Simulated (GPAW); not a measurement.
Crystal: Cu.

```
Cu
1.0
     2.53410    0.00000    0.00000
    -1.26705    2.19459    0.00000
     0.00000    0.00000    4.11257
Cu
2
Cartesian
  1.2670 0.7315 3.0844
  0.0000 1.4631 1.0281
```

This isn't the form of Cu at room conditions, which is fcc.

- Program: GPAW 26.7.0
- Task: relaxation of cell and atoms
- Functional: PBEsol
- Dispersion: D3(BJ)
- Potentials or basis: PAW data sets generated in the run's folder for this functional
- Cutoff: 600 eV
- Basis: pw
- k mesh: 10 × 10 × 6
- Occupations: fermi-dirac, width 0.05 eV
- Spin: no spin polarisation

At the start: pressure -7.0 GPa; volume 11.44 Å³/atom.

Q: Where does the relaxation end?

A: Over 4 steps the energy falls by 9.9 meV/atom and the volume is 10.97 Å³/atom (-4.1 %); space group P6_3/mmc (No. 194, to 0.05 Å).

The path:
```csv
step,energy change (eV),largest force (eV/Å),pressure (GPa),volume (Å³)
1,0.0000,0.0000,-6.97,22.87
2,-0.0090,0.0000,-5.33,22.63
3,-0.0197,0.0000,0.40,21.89
4,-0.0198,0.0000,-0.02,21.94
```

Final structure:
```
CELL_PARAMETERS angstrom
2.49951 0.00000 0.00000
-1.24976 2.16464 0.00000
0.00000 0.00000 4.05536
ATOMIC_POSITIONS crystal
Cu 0.66667 0.33333 0.75000
Cu 0.33333 0.66667 0.25000
```

Caveat: with this Cu data set, volumes or pressures lay over 1.5 % or 2 GPa off other programs in two to four cells of ten; the real-space grid changes only in steps as the cell moves; pairwise dispersion overbinds metals, which lowers pressure and volume.

The PBEsol+D3(BJ) cell relaxation behind this (2 atoms in its input) took 66 s (wall time) on one thread of Arm Neoverse V2. The host was shared, so the time is rough.
